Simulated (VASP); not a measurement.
Runs of VASP 6.6.1 on CeB2Rh3. Symmetry: P6/mmm, No. 191, hexagonal system. Conventional cell: a = 5.499 Å, b = 5.499 Å, c = 3.085 Å, α = 90.00°, β = 90.00°, γ = 120.00°. Ce (site symmetry 6/mmm) has 2 Ce at 3.08 Å and 12 Rh at 3.15 Å and 6 B at 3.17 Å as nearest neighbours. Around Rh (site symmetry mmm) lie 4 B at 2.21 Å. B (site symmetry -6m2) is surrounded by 6 Rh at 2.21 Å. 

| task | level | cell | k mesh | cutoff (eV) | smearing | gap on the mesh (eV) | pressure (GPa) | moment (μB) | relaxed volume (Å³/atom) |
| --- | --- | --- | --- | --- | --- | --- | --- | --- | --- |
| relaxation of cell and atoms | RPBE+D3 | relaxed | 5 × 5 × 7 | 600 | fermi-dirac 0.05 eV | none | 0.0 | 0.00 | 13.25 |
| relaxation of cell and atoms | PBEsol+rVV10 | relaxed | 5 × 5 × 7 | 600 | fermi-dirac 0.05 eV | none | 0.1 | 0.00 | (a) |
| single point | PBE | as given | 6 × 6 × 9 | 520 | gaussian 0.014 eV | none | -0.6 | 0.00 | - |
| relaxation of cell and atoms | PBEsol+D4 | relaxed | 5 × 5 × 7 | 600 | fermi-dirac 0.05 eV | none | 0.0 | (b) | 12.77 |

Alike in all rows: potentials or basis VASP PAW PBE potentials, release 64 (Ce, Rh_pv, B); spin collinear, ferromagnetic start.

Fill in the values left out.

(a) 12.95; (b) 0.01.

Caveats: the magnetic or orbital state may not be the lowest; spin-orbit coupling is left out, which moves the levels of the heavy elements; without U or exact exchange the f levels are misplaced, which can close gaps and shift moments and volumes; the PAW data sets were made with another functional, which shifts forces and pressure a little (some runs); pairwise dispersion overbinds metals, which lowers pressure and volume (some runs).

A k mesh can miss the band edges, and the runs leave out spin-orbit coupling on Ce, Rh.

A gap of «none» marks a metal or a gap under the smearing width.

Cost: 4 timed runs behind this (inputs of 6 atoms) took 11 to 46 min of wall time each, on one MPI rank of Intel Xeon Platinum 8375C (Ice Lake). For example: PBE single point, 11 min; PBEsol+D4 cell relaxation, 35 min; RPBE+D3 cell relaxation, 36 min. Launch command: `mpirun -np 1 vasp_std > vasp.out`. Each time covers all that its run computed. The hosts were shared with other jobs.
